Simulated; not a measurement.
A run of the program:

Contents of input.yaml:

```yaml
crystal:
  lattice:
    - [5.12, 0.0, 0.0]
    - [0.0, 5.12, 0.0]
    - [0.0, 0.0, 5.12]
  atoms:
    - { symbol: Sn, position: [0.0, 0.0, 0.0] }
    - { symbol: Sr, position: [0.5, 0.5, 0.0] }
    - { symbol: Sr, position: [0.5, 0.0, 0.5] }
    - { symbol: Sr, position: [0.0, 0.5, 0.5] }
    - { symbol: O, position: [0.5, 0.5, 0.5] }
hamiltonian:
  xc: blyp
  pseudopotentials: { kind: paw }
kpoints:
  mp_grid: { grid: [5, 5, 5] }
scf:
  occupations: { method: fermi_dirac, width: 0.05 }
output:
  forces: true
  stress: true
relax:
  f_tol: 0.01
  max_steps: 40
  cell: { stress_tol: 0.05 }
```

Potentials or basis: built-in PAW.

Command:

```sh
$ dft run input.yaml --threads 2 --pin off --max-ram 5120MiB --backend cpu --events-out ev --progress --plain --runs-dir out
```

Hardware: 2 threads of Arm Neoverse V1 (shared host).

Problem. Estimate the wall time of this run.

Solution. It took 11 s on 2 threads of Arm Neoverse V1, on a shared host, peak memory 0.4 GiB. Counts: scf iterations 46, plane waves 2801, k points 10, bands 30, ion steps 7.
